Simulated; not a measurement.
A run of the program:

Contents of input.yaml:

```yaml
crystal:
  lattice:
    - [3.697, 0.0, 0.0]
    - [0.0, 3.697, 0.0]
    - [0.0, 0.0, 3.659]
  atoms:
    - { symbol: Pd, position: [0.0, 0.0, 0.0] }
    - { symbol: Cu, position: [0.5, 0.5, 0.0] }
    - { symbol: Cu, position: [0.5, 0.0, 0.5] }
    - { symbol: Cu, position: [0.0, 0.5, 0.5] }
hamiltonian:
  xc: pbesol
  pseudopotentials: { kind: paw }
kpoints:
  mp_grid: { grid: [7, 7, 7] }
scf:
  occupations: { method: fermi_dirac, width: 0.05 }
output:
  forces: true
  stress: true
  eigenvalues: true
  write_density: true
  write_potential: true
  elf: true
  volumetric_format: npy
relax:
  f_tol: 0.01
  max_steps: 40
  cell: { stress_tol: 0.05 }
```

Potentials or basis: built-in PAW.

Command:

```bash
$ dft run input.yaml --threads 2 --pin off --max-ram 5632MiB --backend cpu --events-out ev --progress --plain --runs-dir out
```

Hardware: 2 threads of Arm Neoverse V1 (shared host).

Question: Estimate the wall time of this run.

Answer: It took 21 s on 2 threads of Arm Neoverse V1, with other jobs on the host, peak memory 0.34 GiB. Counts: scf iterations 39, plane waves 949, k points 40, bands 45, ion steps 6.
